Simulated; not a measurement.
**MnSe: experiment and calculation**

**What was measured.**

A printed reference work, data compilation reports, for a bulk crystal of MnSe: lattice constant a 5.464 Å.

The results are compared with them further down.

Theory: DFT PBEsol, scalar-relativistic, plane waves, PAW.

Plane waves to 420 eV, a k mesh through Γ of 14×14×14 on the computed 2-atom cell and Gaussian smearing (0.10 eV); collinear spin from starting moments 4.38 0 μB.

Relaxed structure, symmetry kept:

```
CELL_PARAMETERS angstrom
0.00000 2.62299 2.62299
2.62299 0.00000 2.62299
2.62299 2.62299 0.00000
ATOMIC_POSITIONS crystal
Mn 0.00000 0.00000 0.00000
Se 0.50000 0.50000 0.50000
```

- Space group: Fm-3m (No. 225)
- Volume per atom: 18.05 Å³
- Formation energy from the elements' standard states (uncorrected): -0.202 eV/atom
- Kohn–Sham band gap: none (metal)
- Density of states at the Fermi level: 1.17 states/eV per cell
- Löwdin character within 0.5 eV of the Fermi level: Mn 3d 71 %, Se 4p 21 %, unprojected 5 %
- Bader charges (e): Mn (1 in the cell) 0.98, Se (1 in the cell) -0.98
- Total moment: 4.39 μB per cell
- Site moments (μB; atoms counted from 1 over the whole cell): Mn (atom 1) 3.98, Se (atom 2) 0.08

Only this magnetic start was tried.

Measured lattice constant a of MnSe: 5.464 Å (a printed reference work, data compilation). This calculation gives 5.246 Å (-4.0 %). The calculation is for 0 K without zero-point motion. The calculated magnetic order may not be the real one, and cell, gap and energy hang on it, so these differences aren't the functional's alone.

Cost: 11 of the runs behind this (inputs of 2 to 29 atoms) took 6.6 to 70 s of wall time each (median 11 s), on 1 to 8 threads of Intel Xeon Platinum 8488C (Sapphire Rapids), where recorded. Among them: PBEsol single point (7 runs), 9.7 to 14 s each on one thread; PBEsol cell relaxation, 20 s on one thread. This isn't a like-for-like benchmark. Some hosts were shared with other jobs. The program was a development build.
